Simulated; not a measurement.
# Hf2AlSi (Amm2): notebook

Runs on Hf2AlSi. Level: PBEsol. Tasks: single point.

Everything below comes from runs of the program. Logs are shortened: lines on timing, memory, paths and dates and some standing lists are left out, and cuts for length are marked.

## 1. Starting point

The structure is orthorhombic, space group Amm2 (No. 38). The conventional cell has a = 3.828 Å, b = 3.780 Å, c = 10.085 Å, α = 90.00°, β = 90.00°, γ = 90.00°. Hf (site symmetry mm2) has 3 Si at 2.77 to 2.96 Å and 4 Al at 2.78 Å as nearest neighbours. Around Hf (site symmetry mm2) lie 4 Si at 2.77 Å and 3 Al at 2.78 to 2.95 Å. Si (site symmetry mm2) has 2 Al at 2.48 Å and 5 Hf at 2.77 Å as nearest neighbours. Al (site symmetry mm2) has 2 Si at 2.48 Å and 5 Hf at 2.78 Å as nearest neighbours.

The cell comes from a database or a generator and needn't be the stable form of this composition.

## 2. Single point, PBEsol, 17.15 Å³/atom (volume scaled by 0.94)

File input.yaml:

```yaml
crystal:
  lattice:
    - [3.7495401974, 0.0, 0.0]
    - [0.0, 1.8515019899, 4.9397324216]
    - [0.0, -1.8515019899, 4.9397324216]
  atoms:
    - { symbol: Hf, position: [0.0, 0.14667, 0.14667] }
    - { symbol: Hf, position: [0.5, 0.853821, 0.853821] }
    - { symbol: Si, position: [0.0, 0.421172, 0.421172] }
    - { symbol: Al, position: [0.5, 0.578337, 0.578337] }
kpoints:
  mp_grid: { grid: [7, 8, 8] }
scf:
  occupations: { method: fermi_dirac, width: 0.05 }
hamiltonian:
  xc: pbesol
  pseudopotentials: { kind: all_electron, lapw: { basis_error: 0.001 } }
output:
  forces: true
  stress: true
  eigenvalues: true
```

Potentials or basis: all-electron LAPW, scalar-relativistic.

Launch:

```bash
dft run input.yaml --threads 2 --pin off --max-ram 8192MiB --backend cpu --events-out ev --progress --plain --runs-dir out
```

Standard output:

```text
Warning: RAYON_NUM_THREADS=2 ignored (pool sized by the plan → 2); use --threads N
LAPW: plane waves up to 7.728 Å⁻¹, error target 1.0e-3 eV per atom; small_component_spin mean_spin; Al in spheres of 1.193 Å, 11 of its electrons in bands, Dirac shells []; Si in spheres of 1.185 Å, 12 of its electrons in bands, Dirac shells []; Hf in spheres of 1.527 Å, 36 of its electrons in bands, Dirac shells [] (how accurate: hamiltonian.pseudopotentials.lapw.basis_error, Limitations)
Engine: dft, x86_64-unknown-linux-gnu
Pseudopotentials: kind: all_electron
Pseudopotential: Hf, LAPW, valence charge 36, lapw/all_electron/scalar/gaussian/Hf, Koelling and Harmon's equation, gaussian nucleus
Pseudopotential: Si, LAPW, valence charge 12, lapw/all_electron/scalar/gaussian/Si, Koelling and Harmon's equation, gaussian nucleus
Pseudopotential: Al, LAPW, valence charge 11, lapw/all_electron/scalar/gaussian/Al, Koelling and Harmon's equation, gaussian nucleus
Functional definition: PBEsol
  exchange = pbesol_x
  correlation = pbesol_c
Crystal: 4 atoms, lattice volume = 68.586 Å³
Basis set: ecut = 227.52211925225814 eV, 541 PW (Γ), FFT grids on a1, a2−a3, a3, exchange–correlation at level 2
Bands: 57, of which v1, the nominal top of the filled ones, is band 48 counted from 1 (47 counted from 0)
Symmetry: 4 space group operations
Space group: Amm2 (ITA 38), of the structure as read, at distance tolerance 4.1e-5 Å
k-points: 84 of 448 (time reversal used)
Non-local potential: Hf, projectors of the file, none
Non-local potential: Si, projectors of the file, none
Non-local potential: Al, projectors of the file, none
Initial density: superposition of atomic densities (chi_scale 0.1, normalization cell, long waves kept (reshape's long-wave potential 0.00 eV rms))
Initial wavefunctions: plane waves of lowest kinetic energy (no species holds an atomic orbital)
Functional: x = pbesol(κ = 0.804, μ = 0.12345679012345678), c = pbesol(β = 0.046)
iter 1 solved again at ethr=9.29e-4 eV; its pass at ethr=1.00e-1 eV (dr2=8.83e-1 eV) is discarded
SCF iter   1: F=—  HF=-834729.538484 eV  |F-HF|=—  |Δ(HF+E_count)|=         —  Δρ=2.75e-2  dr2=8.84e-1  ethr=9.29e-4  ⟨swp⟩=2.0  Hψ=30324  notcnv=0
preconditioner: auto → Kerker (q_TF=auto, 2.881 Å⁻¹)  [metal: Δε(μ)=0.018 eV  Ē_g=16.622 eV  σ=0.050 eV  W_gap=0.09  n_scr=26 (ndim 8)  ℏωp=33.3 eV  f_vac=0.000  D(μ)=1.87/eV (n_scr^D=12)]
SCF iter   2: F=—  HF=-834729.094092 eV  |F-HF|=—  |Δ(HF+E_count)|=   4.44e-1  Δρ=1.41e-2  dr2=2.31e-1  ethr=9.29e-4  ⟨swp⟩=2.0  Hψ=14872  notcnv=0
SCF iter   3: F=—  HF=-834729.039503 eV  |F-HF|=—  |Δ(HF+E_count)|=   5.46e-2  Δρ=1.05e-2  dr2=1.46e-1  ethr=2.43e-4  ⟨swp⟩=2.0  Hψ=14093  notcnv=0
SCF iter   4: F=—  HF=-834728.995105 eV  |F-HF|=—  |Δ(HF+E_count)|=   4.44e-2  Δρ=5.59e-3  dr2=4.50e-2  ethr=1.54e-4  ⟨swp⟩=2.0  Hψ=13576  notcnv=0
iter 5 solved again at ethr=1.88e-6 eV; its pass at ethr=4.74e-5 eV (dr2=1.79e-3 eV) is discarded
SCF iter   5: F=—  HF=-834728.990280 eV  |F-HF|=—  |Δ(HF+E_count)|=         —  Δρ=1.27e-3  dr2=1.78e-3  ethr=1.88e-6  ⟨swp⟩=2.0  Hψ=24196  notcnv=0
the basis was enlarged: its passes take 206.5 KiB over the memory plan, 2 of 2 planned eigensolver slots
SCF iter   6: F=—  HF=-834728.990188 eV  |F-HF|=—  |Δ(HF+E_count)|=   9.24e-5  Δρ=4.59e-4  dr2=1.63e-4  ethr=1.88e-6  ⟨swp⟩=2.0  Hψ=14093  notcnv=0
SCF iter   7: F=—  HF=-834728.990180 eV  |F-HF|=—  |Δ(HF+E_count)|=   7.53e-6  Δρ=1.82e-4  dr2=3.34e-5  ethr=1.72e-7  ⟨swp⟩=2.0  Hψ=14093  notcnv=0
SCF iter   8: F=—  HF=-834728.990176 eV  |F-HF|=—  |Δ(HF+E_count)|=   4.38e-6  Δρ=5.60e-5  dr2=4.90e-6  ethr=3.52e-8  ⟨swp⟩=2.0  Hψ=14093  notcnv=0
SCF iter   9: F=—  HF=-834728.990170 eV  |F-HF|=—  |Δ(HF+E_count)|=   6.21e-6  Δρ=3.84e-5  dr2=1.37e-6  ethr=5.15e-9  ⟨swp⟩=2.0  Hψ=14093  notcnv=0
SCF iter  10: F=—  HF=-834728.990168 eV  |F-HF|=—  |Δ(HF+E_count)|=   1.30e-6  Δρ=2.22e-5  dr2=5.00e-7  ethr=1.44e-9  ⟨swp⟩=2.0  Hψ=14093  notcnv=0
SCF iter  11: F=-834728.990168 eV  HF=-834728.990168 eV  |F-HF|=7.46e-8  |Δ(HF+E_count)|=   1.18e-7  Δρ=8.61e-6  dr2=7.55e-8  ethr=5.27e-10  ⟨swp⟩=2.0  Hψ=14093  notcnv=0
SCF 1 converged in 11 iterations: F = -834728.990168 eV  dr2 = 7.55e-8
SCF converged after 11 iterations
Free energy (F): -834728.990168 eV
Harris-Foulkes:  -834728.990168 eV  (|F-HF|=7.46e-8)
Internal energy: -834728.975410 eV  (E = F + TS)
E sigma→0 (E₀):  -834728.982789 eV
Entropy (-TS):   -0.014758 eV (-3.690 meV/atom)
Fermi energy:    17.588964 eV
--- Per-component energies (eV) ---
  E_band       = -4703.994020
  E_kinetic    = 927116.418083
  E_xc         = -17633.838587
  E_electrostatic = -1744211.554906  (all electrons and nuclei)
  E_smearing   = -0.014758  (= −TS)
  E_closure    = 0.000000  (closes the sum)
  E_atoms      = -834700.775474  (free atoms, spherical and without spin; not in F)
  Σ components = -834728.990168   (vs F -834728.990168, Δ=0.00e0)
  Basis errors (estimates in eV, not in F): energy 2.9e-4 per atom: plane waves 2.4e-4 (1.3e-4 summed), levels above the bands 1.3e-55, relativity 2.4e-8, radial functions 5.7e-5, core shells 3.8e-7; eigenvalues (radial functions only) 1.1e-6; not estimated: angular momenta, meshes, grids; target (lapw.basis_error) 1.0e-3; muffin-tin radii Al 1.193 Å, Si 1.185 Å, Hf 1.527 Å
--- Forces (eV/Å), atoms counted from 1 ---
  atom   1  Hf     0.00000000    -0.00000000     0.13343551
  atom   2  Hf    -0.00000000     0.00000000    -0.09632510
  atom   3  Si     0.00000000    -0.00000000    -0.09328945
  atom   4  Al    -0.00000000     0.00000000     0.05613113
  max |Σ_I F_I| component: 4.79e-5 eV/Å
--- Stress (GPa, compression-positive) ---
        5.046194      -0.000000      -0.000000
       -0.000000       3.728303      -0.000000
       -0.000000      -0.000000       5.355465
  P = ⅓ Tr σ = 4.7100 GPa (47.100 kbar)
--- Band table (eV; the first three rows and the last of 84) ---
  k-point 0: bands = ["-183.1618", "-183.1510", "-183.1417", "-183.1411", "-183.1396", "-183.0922", "-183.0906", "-183.0906", "-183.0811", "-183.0777", "-115.3182", "-83.9006", "-71.5942", "-71.5868", "-71.5800", "-45.5887", "-45.5665", "-45.5597", "-43.8439", "-43.7759", "-12.6623", "-12.5802", "-12.5645", "-12.4346", "-12.3773", "-12.3609", "6.1430", "6.1440", "6.1485", "6.1629", "6.1716", "6.1755", "6.1777", "6.2009", "6.2208", "6.2282", "6.2288", "6.2304", "6.2350", "6.2357", "6.9604", "12.0067", "14.6510", "15.5411", "16.2087", "16.2510", "17.3145", "18.7688", "18.9632", "19.4909", "20.0748", "20.8198", "21.0084", "21.3907", "22.6546", "23.6933", "24.4761"]
  k-point 1: bands = ["-183.1618", "-183.1510", "-183.1417", "-183.1411", "-183.1396", "-183.0922", "-183.0906", "-183.0906", "-183.0811", "-183.0777", "-115.3182", "-83.9006", "-71.5942", "-71.5868", "-71.5800", "-45.5887", "-45.5665", "-45.5599", "-43.8431", "-43.7759", "-12.6594", "-12.5820", "-12.5734", "-12.4503", "-12.3814", "-12.3599", "6.1413", "6.1450", "6.1557", "6.1637", "6.1712", "6.1738", "6.1779", "6.2039", "6.2195", "6.2283", "6.2295", "6.2296", "6.2345", "6.2357", "7.1647", "12.1292", "14.1630", "15.5643", "16.1476", "16.2494", "17.9167", "18.1058", "18.4682", "18.9497", "20.4291", "21.0147", "21.8453", "21.9954", "22.3044", "23.5213", "24.8650"]
  k-point 2: bands = ["-183.1618", "-183.1510", "-183.1417", "-183.1411", "-183.1396", "-183.0922", "-183.0906", "-183.0906", "-183.0811", "-183.0777", "-115.3182", "-83.9006", "-71.5942", "-71.5868", "-71.5800", "-45.5887", "-45.5664", "-45.5603", "-43.8412", "-43.7757", "-12.6655", "-12.6149", "-12.5553", "-12.4775", "-12.3930", "-12.3638", "6.1370", "6.1497", "6.1635", "6.1662", "6.1700", "6.1702", "6.1780", "6.2100", "6.2172", "6.2248", "6.2299", "6.2328", "6.2336", "6.2361", "7.7297", "12.3044", "13.5201", "15.3755", "15.7876", "16.2421", "17.6986", "17.8293", "18.4087", "19.1811", "19.6606", "21.3876", "22.0258", "23.1677", "23.1681", "23.5467", "24.3394"]
  k-point 83: bands = ["-183.1618", "-183.1510", "-183.1417", "-183.1411", "-183.1396", "-183.0922", "-183.0906", "-183.0906", "-183.0811", "-183.0777", "-115.3182", "-83.9006", "-71.5943", "-71.5868", "-71.5800", "-45.5897", "-45.5666", "-45.5597", "-43.8388", "-43.7762", "-12.7281", "-12.6621", "-12.5345", "-12.4496", "-12.3964", "-12.3565", "6.1330", "6.1553", "6.1625", "6.1687", "6.1698", "6.1739", "6.1760", "6.2115", "6.2197", "6.2201", "6.2275", "6.2325", "6.2326", "6.2384", "9.3852", "11.2477", "12.5297", "14.2382", "16.2492", "16.7173", "17.4665", "17.5063", "18.6222", "19.5378", "19.6609", "20.5107", "21.1313", "21.4896", "24.0121", "24.9324", "25.9763"]
```

Wall time 92 s (2 threads of AMD EPYC 7R43 (Zen 3), shared host); peak memory 0.77 GiB.

Results:

```
Free energy            : -834728.9902 eV
Pressure               : 4.7 GPa
Largest force          : 0.133 eV/Å
Band gap on the k mesh : none (metal or under the smearing width)
```

## 3. Single point, PBEsol, 17.51 Å³/atom (volume scaled by 0.96)

input.yaml, as its differences from that of step 2:

```diff
@@ -2,5 +2,5 @@
   lattice:
-    - [3.7495401974, 0.0, 0.0]
-    - [0.0, 1.8515019899, 4.9397324216]
-    - [0.0, -1.8515019899, 4.9397324216]
+    - [3.7759462801, 0.0, 0.0]
+    - [0.0, 1.8645411659, 4.9745204158]
+    - [0.0, -1.8645411659, 4.9745204158]
   atoms:
```

Potentials or basis: all-electron LAPW, scalar-relativistic.

Launch:

```bash
dft run input.yaml --threads 2 --pin off --max-ram 8192MiB --backend cpu --events-out ev --progress --plain --runs-dir out
```

Wall time 1.7 min (2 threads of AMD EPYC 7R43 (Zen 3), shared host); peak memory 0.79 GiB.

Results (log left out):

```yaml
Free_energy: -834729.0182 eV
Pressure: 1.5 GPa
Largest_force: 0.117 eV/Å
Band_gap_on_the_k_mesh: none (metal or under the smearing width)
```

## 4. Single point, PBEsol, 17.88 Å³/atom (volume scaled by 0.98)

input.yaml, as its differences from that of step 3:

```diff
@@ -2,5 +2,5 @@
   lattice:
-    - [3.7759462801, 0.0, 0.0]
-    - [0.0, 1.8645411659, 4.9745204158]
-    - [0.0, -1.8645411659, 4.9745204158]
+    - [3.8019881119, 0.0, 0.0]
+    - [0.0, 1.8774004768, 5.0088285373]
+    - [0.0, -1.8774004768, 5.0088285373]
   atoms:
```

Launch:

```bash
dft run input.yaml --threads 2 --pin off --max-ram 8192MiB --backend cpu --events-out ev --progress --plain --runs-dir out
```

Wall time 1.9 min (2 threads of AMD EPYC 7R43 (Zen 3), shared host); peak memory 0.8 GiB.

The run converged. Its results:

| Item | Value |
| --- | --- |
| Free energy | -834729.0186 eV |
| Pressure | -1.4 GPa |
| Largest force | 0.101 eV/Å |
| Band gap on the k mesh | none (metal or under the smearing width) |

## 5. Single point, PBEsol, 18.24 Å³/atom

input.yaml, as its differences from that of step 4:

```diff
@@ -2,5 +2,5 @@
   lattice:
-    - [3.8019881119, 0.0, 0.0]
-    - [0.0, 1.8774004768, 5.0088285373]
-    - [0.0, -1.8774004768, 5.0088285373]
+    - [3.827678, 0.0, 0.0]
+    - [0.0, 1.890086, 5.042673]
+    - [0.0, -1.890086, 5.042673]
   atoms:
```

Launch:

```bash
dft run input.yaml --threads 2 --pin off --max-ram 8192MiB --backend cpu --events-out ev --progress --plain --runs-dir out
```

It took 1.7 min on 2 threads of AMD EPYC 7R43 (Zen 3), shared host; peak memory 0.79 GiB.

It converged, with:

- Free energy: -834728.9940 eV
- Pressure: -4.0 GPa
- Largest force: 0.095 eV/Å
- Band gap on the k mesh: none (metal or under the smearing width)

## 6. Single point, PBEsol, 18.61 Å³/atom (volume scaled by 1.02)

input.yaml, as its differences from that of step 5:

```diff
@@ -2,5 +2,5 @@
   lattice:
-    - [3.827678, 0.0, 0.0]
-    - [0.0, 1.890086, 5.042673]
-    - [0.0, -1.890086, 5.042673]
+    - [3.8530275997, 0.0, 0.0]
+    - [0.0, 1.9026034906, 5.0760691587]
+    - [0.0, -1.9026034906, 5.0760691587]
   atoms:
```

Potentials or basis: all-electron LAPW, scalar-relativistic.

Launch:

```bash
dft run input.yaml --threads 2 --pin off --max-ram 8192MiB --backend cpu --events-out ev --progress --plain --runs-dir out
```

Run time: 1.7 min. Hardware: 2 threads of AMD EPYC 7R43 (Zen 3), shared host; peak memory 0.78 GiB.

Results (log left out):

| Item | Value |
| --- | --- |
| Free energy | -834728.9469 eV |
| Pressure | -6.3 GPa |
| Largest force | 0.098 eV/Å |
| Band gap on the k mesh | none (metal or under the smearing width) |

## 7. Single point, PBEsol, 18.97 Å³/atom (volume scaled by 1.04)

input.yaml, as its differences from that of step 6:

```diff
@@ -2,5 +2,5 @@
   lattice:
-    - [3.8530275997, 0.0, 0.0]
-    - [0.0, 1.9026034906, 5.0760691587]
-    - [0.0, -1.9026034906, 5.0760691587]
+    - [3.8780479605, 0.0, 0.0]
+    - [0.0, 1.9149584049, 5.1090315703]
+    - [0.0, -1.9149584049, 5.1090315703]
   atoms:
```

Launch:

```bash
dft run input.yaml --threads 2 --pin off --max-ram 8192MiB --backend cpu --events-out ev --progress --plain --runs-dir out
```

Wall time 90 s (2 threads of AMD EPYC 7R43 (Zen 3), shared host); peak memory 0.76 GiB.

It converged, with:

```
Free energy            : -834728.8796 eV
Pressure               : -8.4 GPa
Largest force          : 0.102 eV/Å
Band gap on the k mesh : none (metal or under the smearing width)
```

## 8. Single point, PBEsol, 19.34 Å³/atom (volume scaled by 1.06)

input.yaml, as its differences from that of step 7:

```diff
@@ -2,5 +2,5 @@
   lattice:
-    - [3.8780479605, 0.0, 0.0]
-    - [0.0, 1.9149584049, 5.1090315703]
-    - [0.0, -1.9149584049, 5.1090315703]
+    - [3.9027495689, 0.0, 0.0]
+    - [0.0, 1.9271559211, 5.1415740501]
+    - [0.0, -1.9271559211, 5.1415740501]
   atoms:
```

Launch:

```bash
dft run input.yaml --threads 2 --pin off --max-ram 8192MiB --backend cpu --events-out ev --progress --plain --runs-dir out
```

Wall time 82 s (2 threads of AMD EPYC 7R43 (Zen 3), shared host); peak memory 0.77 GiB.

It converged, with:

```yaml
Free_energy: -834728.7939 eV
Pressure: -10.3 GPa
Largest_force: 0.106 eV/Å
Band_gap_on_the_k_mesh: none (metal or under the smearing width)
```

## 9. For comparison

An earlier run on the cell as given: functional PBEsol; potentials or basis all-electron LAPW, scalar-relativistic; cutoff 215 eV (chosen from the basis error); basis error allowed 0.001 eV/atom; k mesh 7 × 8 × 8; occupations fermi-dirac, width 0.05 eV; no spin polarisation.

- Pressure: -4.0 GPa
- Largest force: 0.095 eV/Å
- Band gap on the k mesh: none (metal or under the smearing width)
- Loewdin charges: Hf +0.32, +0.34; Si -0.17; Al -0.33 e
